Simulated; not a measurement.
# SiC (Moissanite 3C) (F-43m): relaxation of cell and atoms with revPBE+D4

Aim: the relaxation of cell and atoms of SiC (Moissanite 3C) with revPBE+D4.

Program: an electronic-structure code. These are calculated values, not measurements. Logs are shortened: lines on timing, memory, paths and dates and some standing lists are left out, and cuts for length are marked.

## Step 1: Starting point

It takes space group F-43m (No. 216, cubic). Conventional cell: a = 4.358 Å, b = 4.358 Å, c = 4.358 Å, α = 90.00°, β = 90.00°, γ = 90.00°. Si (site symmetry -43m) has 4 C at 1.89 Å as nearest neighbours. C (site symmetry -43m) is surrounded by 4 Si at 1.89 Å.

## Step 2: Relaxation of cell and atoms, revPBE+D4

File input.yaml:

```yaml
crystal:
  lattice:
    - [0.0, 2.179, 2.179]
    - [2.179, 0.0, 2.179]
    - [2.179, 2.179, 0.0]
  atoms:
    - { symbol: Si, position: [0.0, 0.0, 0.0] }
    - { symbol: C, position: [0.75, 0.75, 0.75] }
kpoints:
  mp_grid: { grid: [10, 10, 10] }
scf:
  occupations: { method: fermi_dirac, width: 0.05 }
hamiltonian:
  xc: revpbe
  dispersion: d4
  pseudopotentials: { kind: all_electron, lapw: { basis_error: 0.001 } }
output:
  forces: true
  stress: true
relax:
  f_tol: 0.01
  max_steps: 60
  cell: {}
```

Potentials or basis: all-electron LAPW, scalar-relativistic.

Launch:

```
$ dft run input.yaml --threads 1 --pin off --max-ram 3072MiB --backend cpu --events-out ev --progress --plain --runs-dir out
```

What it wrote:

```text
Warning: RAYON_NUM_THREADS=1 ignored (pool sized by the plan → 1); use --threads N
The last accepted step is kept in <dir> (removed where the run ends without a failure and the disk answers)
LAPW: plane waves up to 9.885 Å⁻¹, error target 1.0e-3 eV per atom; small_component_spin mean_spin; C in spheres of 0.854 Å, 6 of its electrons in bands, Dirac shells []; Si in spheres of 0.977 Å, 12 of its electrons in bands, Dirac shells [] (how accurate: hamiltonian.pseudopotentials.lapw.basis_error, Limitations)
Engine: dft, aarch64-unknown-linux-gnu
Pseudopotentials: kind: all_electron
Pseudopotential: Si, LAPW, valence charge 12, lapw/all_electron/scalar/gaussian/Si, Koelling and Harmon's equation, gaussian nucleus
Pseudopotential: C, LAPW, valence charge 6, lapw/all_electron/scalar/gaussian/C, Koelling and Harmon's equation, gaussian nucleus
Functional definition: revPBE
  parameter kappa = 1.245
  parameter beta = 0.06672455060314922
  exchange = pbe_x(kappa = kappa, mu = beta*pi^2/3)
  correlation = pbe_c(beta = beta)
Crystal: 2 atoms, lattice volume = 20.692 Å³
Basis set: ecut = 372.29304611972236 eV, 331 PW (Γ), exchange–correlation at level 2
Bands: 13, of which v1, the nominal top of the filled ones, is band 9 counted from 1 (8 counted from 0)
Symmetry: 24 space group operations
Space group: F-43m (ITA 216), of the structure as read, at distance tolerance 2.7e-5 Å
k-points: 47 of 1000 (time reversal used)
Non-local potential: Si, projectors of the file, none
Non-local potential: C, projectors of the file, none
Initial density: superposition of atomic densities (chi_scale 0.1, normalization cell, long waves kept (reshape's long-wave potential 0.00 eV rms))
Initial wavefunctions: plane waves of lowest kinetic energy (no species holds an atomic orbital)
Functional: x = revpbe(κ = 1.245, μ = 0.2195149727645171), c = pbe(β = 0.06672455060314922)
iter 1 solved again at ethr=2.73e-2 eV; its pass at ethr=1.00e-1 eV (dr2=4.92e0 eV) is discarded
SCF iter   1: F=—  HF=-8935.718529 eV  |F-HF|=—  |Δ(HF+E_count)|=         —  Δρ=1.41e-1  dr2=4.92e0  ethr=2.73e-2  ⟨swp⟩=2.0  Hψ=4246  notcnv=0
preconditioner: auto → none  [insulator: Δε(μ)=3.433 eV  Ē_g=14.835 eV  σ=0.050 eV  W_gap=1.00  n_scr=8 (ndim 8)  ℏωp=23.1 eV  f_vac=0.000  D(μ)=0.00/eV (n_scr^D=0)  ε∞_Penn≈3.4]
iter 2 solved again at ethr=1.03e-3 eV; its pass at ethr=2.73e-2 eV (dr2=1.86e-1 eV) is discarded
SCF iter   2: F=—  HF=-8934.023051 eV  |F-HF|=—  |Δ(HF+E_count)|=    1.70e0  Δρ=3.80e-2  dr2=1.86e-1  ethr=1.03e-3  ⟨swp⟩=2.0  Hψ=3245  notcnv=0
SCF iter   3: F=—  HF=-8933.940788 eV  |F-HF|=—  |Δ(HF+E_count)|=         —  Δρ=1.70e-2  dr2=3.55e-2  ethr=1.03e-3  ⟨swp⟩=3.0  Hψ=1843  notcnv=0
the basis was enlarged: its passes take 223.4 KiB over the memory plan, 1 of 1 planned eigensolver slots
SCF iter   4: F=—  HF=-8933.941477 eV  |F-HF|=—  |Δ(HF+E_count)|=   6.89e-4  Δρ=1.14e-3  dr2=2.20e-4  ethr=1.97e-4  ⟨swp⟩=2.0  Hψ=1645  notcnv=0
SCF iter   5: F=—  HF=-8933.941550 eV  |F-HF|=—  |Δ(HF+E_count)|=   7.33e-5  Δρ=2.14e-4  dr2=4.46e-6  ethr=1.22e-6  ⟨swp⟩=3.0  Hψ=1622  notcnv=0
SCF iter   6: F=—  HF=-8933.941560 eV  |F-HF|=—  |Δ(HF+E_count)|=   1.07e-5  Δρ=4.92e-5  dr2=3.44e-7  ethr=2.48e-8  ⟨swp⟩=3.0  Hψ=1645  notcnv=0
SCF iter   7: F=-8933.941560 eV  HF=-8933.941560 eV  |F-HF|=1.90e-9  |Δ(HF+E_count)|=   7.45e-9  Δρ=2.97e-6  dr2=8.29e-10  ethr=1.91e-9  ⟨swp⟩=3.0  Hψ=1637  notcnv=0
SCF 1 converged in 7 iterations: F = -8933.941560 eV  dr2 = 8.29e-10
relax step   1: F+E_penalty+E_count = -8933.94156048 eV  Δ(F+E_penalty+E_count) = +0.000e0 eV  max|allowed force component| = 1.342e-16 eV/Å  Δτ_max = 0.0000 Å  P = -3.304 GPa  Ω = 20.692 Å³  (7 SCF iters, accepted)
Crystal: 2 atoms, lattice volume = 20.529 Å³
Basis set: ecut = 374.2574393895275 eV, 331 PW (Γ), exchange–correlation at level 2
Initial density: handed on by an earlier stage of this run
Initial wavefunctions: those handed on with the density
iter 1 solved again at ethr=4.66e-7 eV; its pass at ethr=1.00e-1 eV (dr2=8.38e-5 eV) is discarded
SCF iter   1: F=—  HF=-8933.944118 eV  |F-HF|=—  |Δ(HF+E_count)|=         —  Δρ=7.08e-4  dr2=1.19e-4  ethr=4.66e-7  ⟨swp⟩=3.8  Hψ=3001  notcnv=0
preconditioner: auto → none  [insulator: Δε(μ)=1.366 eV  Ē_g=14.165 eV  σ=0.050 eV  W_gap=1.00  n_scr=8 (ndim 8)  ℏωp=23.2 eV  f_vac=0.000  D(μ)=0.00/eV (n_scr^D=0)  ε∞_Penn≈3.7]
iter 2 solved again at ethr=3.29e-8 eV; its pass at ethr=4.66e-7 eV (dr2=5.91e-6 eV) is discarded
SCF iter   2: F=—  HF=-8933.944072 eV  |F-HF|=—  |Δ(HF+E_count)|=   4.54e-5  Δρ=1.65e-4  dr2=5.94e-6  ethr=3.29e-8  ⟨swp⟩=2.0  Hψ=2847  notcnv=0
SCF iter   3: F=—  HF=-8933.944071 eV  |F-HF|=—  |Δ(HF+E_count)|=   1.06e-6  Δρ=6.88e-5  dr2=9.25e-7  ethr=3.29e-8  ⟨swp⟩=2.5  Hψ=1489  notcnv=0
SCF iter   4: F=-8933.944072 eV  HF=-8933.944072 eV  |F-HF|=3.87e-8  |Δ(HF+E_count)|=   4.38e-7  Δρ=1.68e-5  dr2=4.14e-8  ethr=5.14e-9  ⟨swp⟩=3.0  Hψ=1620  notcnv=0
SCF 2 converged in 4 iterations: F = -8933.944072 eV  dr2 = 4.14e-8
relax step   2: F+E_penalty+E_count = -8933.94407177 eV  Δ(F+E_penalty+E_count) = -2.511e-3 eV  max|allowed force component| = 1.272e-16 eV/Å  Δτ_max = 0.0000 Å  P = -1.630 GPa  Ω = 20.529 Å³  (4 SCF iters, accepted)
Crystal: 2 atoms, lattice volume = 20.373 Å³
Basis set: ecut = 376.1653245499658 eV, 331 PW (Γ), exchange–correlation at level 2
iter 1 solved again at ethr=4.49e-7 eV; its pass at ethr=1.00e-1 eV (dr2=8.07e-5 eV) is discarded
SCF iter   1: F=—  HF=-8933.944893 eV  |F-HF|=—  |Δ(HF+E_count)|=         —  Δρ=6.96e-4  dr2=1.14e-4  ethr=4.49e-7  ⟨swp⟩=3.7  Hψ=2990  notcnv=0
preconditioner: auto → none  [insulator: Δε(μ)=1.358 eV  Ē_g=14.236 eV  σ=0.050 eV  W_gap=1.00  n_scr=8 (ndim 8)  ℏωp=23.3 eV  f_vac=0.000  D(μ)=0.00/eV (n_scr^D=0)  ε∞_Penn≈3.7]
iter 2 solved again at ethr=3.16e-8 eV; its pass at ethr=4.49e-7 eV (dr2=5.70e-6 eV) is discarded
SCF iter   2: F=—  HF=-8933.944850 eV  |F-HF|=—  |Δ(HF+E_count)|=   4.27e-5  Δρ=1.64e-4  dr2=5.72e-6  ethr=3.16e-8  ⟨swp⟩=2.0  Hψ=2847  notcnv=0
SCF iter   3: F=—  HF=-8933.944850 eV  |F-HF|=—  |Δ(HF+E_count)|=   7.87e-7  Δρ=7.12e-5  dr2=9.40e-7  ethr=3.16e-8  ⟨swp⟩=2.4  Hψ=1481  notcnv=0
SCF iter   4: F=-8933.944850 eV  HF=-8933.944850 eV  |F-HF|=4.23e-8  |Δ(HF+E_count)|=   4.95e-7  Δρ=1.80e-5  dr2=4.76e-8  ethr=5.22e-9  ⟨swp⟩=3.0  Hψ=1622  notcnv=0
SCF 3 converged in 4 iterations: F = -8933.944850 eV  dr2 = 4.76e-8
relax step   3: F+E_penalty+E_count = -8933.94485018 eV  Δ(F+E_penalty+E_count) = -7.784e-4 eV  max|allowed force component| = 1.342e-16 eV/Å  Δτ_max = 0.0000 Å  P = +0.041 GPa  Ω = 20.373 Å³  (4 SCF iters, accepted)
iter 1 solved again at ethr=2.64e-10 eV; its pass at ethr=1.00e-1 eV (dr2=4.76e-8 eV) is discarded
SCF iter   1: F=—  HF=-8933.944850 eV  |F-HF|=—  |Δ(HF+E_count)|=         —  Δρ=1.80e-5  dr2=4.76e-8  ethr=2.64e-10  ⟨swp⟩=5.1  Hψ=3134  notcnv=0
preconditioner: auto → none  [insulator: Δε(μ)=1.349 eV  Ē_g=14.233 eV  σ=0.050 eV  W_gap=1.00  n_scr=8 (ndim 8)  ℏωp=23.3 eV  f_vac=0.000  D(μ)=0.00/eV (n_scr^D=0)  ε∞_Penn≈3.7]
SCF iter   2: F=-8933.944850 eV  HF=-8933.944850 eV  |F-HF|=1.54e-8  |Δ(HF+E_count)|=   3.03e-8  Δρ=9.69e-6  dr2=1.22e-8  ethr=2.64e-10  ⟨swp⟩=2.3  Hψ=1470  notcnv=0
SCF 4 converged in 2 iterations: F = -8933.944850 eV  dr2 = 1.22e-8
relax step   4: F+E_penalty+E_count = -8933.94484977 eV  Δ(F+E_penalty+E_count) = +4.137e-7 eV  max|allowed force component| = 1.064e-16 eV/Å  Δτ_max = 0.0000 Å  P = +0.041 GPa  Ω = 20.373 Å³  stress off target by 4.14e-2 GPa  SCF on the basis re-selected at this cell (its energy is not comparable with the rows above)  (2 SCF iters)
basis re-selected at this cell: Δ(F+E_penalty+E_count) = +4.137e-7 eV, ΔP = +0.000 GPa vs the last step (what re-selecting the basis moved, after the strain that the cell walked since its last selection, with what the two solves' SCF thresholds leave and, on support functions, any second-order correction that the steps lacked; it is no measure of the basis error at this ecutwfc). This SCF's stress stands 4.14e-2 GPa from its target on what of the cell is left free (relax.cell.stress_tol is 5.00e-2 GPa) and its largest allowed force component is 1.06e-16 eV/Å (relax.f_tol is 1.00e-2 eV/Å): within both
SCF converged after 2 iterations
Free energy (F): -8933.944850 eV
Harris-Foulkes:  -8933.944850 eV  (|F-HF|=1.54e-8)
Internal energy: -8933.944850 eV  (E = F + TS)
E sigma→0 (E₀):  -8933.944850 eV
Entropy (-TS):   -0.000000 eV (-0.000 meV/atom)
Fermi energy:    11.745054 eV
--- Per-component energies (eV) ---
  E_band       = -1177.806869
  E_kinetic    = 8954.254922
  E_xc         = -721.212169
  E_electrostatic = -17165.674729  (all electrons and nuclei)
  E_disp       = -1.312873  (pairwise vdW)
  E_smearing   = -0.000000  (= −TS)
  E_closure    = 0.000000  (closes the sum)
  E_atoms      = -8918.278139  (free atoms, spherical and without spin; not in F)
  Σ components = -8933.944850   (vs F -8933.944850, Δ=0.00e0)
  Basis errors (estimates in eV, not in F): energy 5.5e-4 per atom: plane waves 4.9e-4 (3.1e-4 summed), levels above the bands 1.7e-61, relativity 2.9e-8, radial functions 5.8e-5, core shells 4.3e-13; eigenvalues (radial functions only) 2.6e-6; not estimated: angular momenta, meshes, grids; target (lapw.basis_error) 1.0e-3; muffin-tin radii C 0.849 Å, Si 0.972 Å
--- Forces (eV/Å), atoms counted from 1 ---
  atom   1  Si    -0.00000000     0.00000000     0.00000000
  atom   2  C      0.00000000    -0.00000000    -0.00000000
  max |Σ_I F_I| component: 5.09e-17 eV/Å
--- Stress (GPa, compression-positive) ---
        0.041363       0.000000       0.000000
        0.000000       0.041363      -0.000000
        0.000000      -0.000000       0.041363
  P = ⅓ Tr σ = 0.0414 GPa (0.414 kbar)
--- Relaxed structure (3 steps of the walk, 3 accepted, 1 SCFs on fresh bases) ---
  F+E_penalty+E_count = -8933.94484977 eV   max|allowed force component| = 1.064e-16 eV/Å   (the final SCF, on the basis selected at the relaxed cell)
  cell:  # Å, volume = 20.3733 Å³
    - [4.585834829606032e-34, 2.167755580023407, 2.167755580023407]
    - [2.167755580023407, -1.528611609868676e-34, 2.167755580023407]
    - [2.167755580023407, 2.167755580023407, -7.133520846053826e-34]
  atoms:
    - { symbol: Si, position: [-1.1048244288591305e-35, 5.524122144295652e-35, -4.787572525056231e-35] }
    - { symbol: C, position: [0.75, 0.75, 0.75] }
```

It took 19 s on 1 thread of Arm Neoverse V1, shared host; peak memory 0.26 GiB.

What came out:

* Free energy: -8933.9448 eV
* Relaxed volume: 10.19 Å³/atom
* Relaxed cell: a = 3.066 Å, b = 3.066 Å, c = 3.066 Å, α = 60.00°, β = 60.00°, γ = 60.00°
* Space group after relaxing (to 0.05 Å): F-43m (No. 216)
* Energy gained by relaxing: 1.6 meV/atom
* Ionic steps: 4
* Pressure after relaxing: 0.0 GPa
* Band gap on the k mesh: 1.35 eV

Step by step:
```
step  energy change (eV)  largest force (eV/Å)  volume (Å³)
   1              0.0000                0.0000        20.69
   2             -0.0025                0.0000        20.53
   3             -0.0033                0.0000        20.37
   4             -0.0033                0.0000        20.37
```

Final structure:
```yaml
crystal:
  lattice:
    - [0.00000, 2.16776, 2.16776]
    - [2.16776, 0.00000, 2.16776]
    - [2.16776, 2.16776, 0.00000]
  atoms:
    - { symbol: Si, position: [0.00000, 0.00000, 0.00000] }
    - { symbol: C, position: [0.75000, 0.75000, 0.75000] }
```
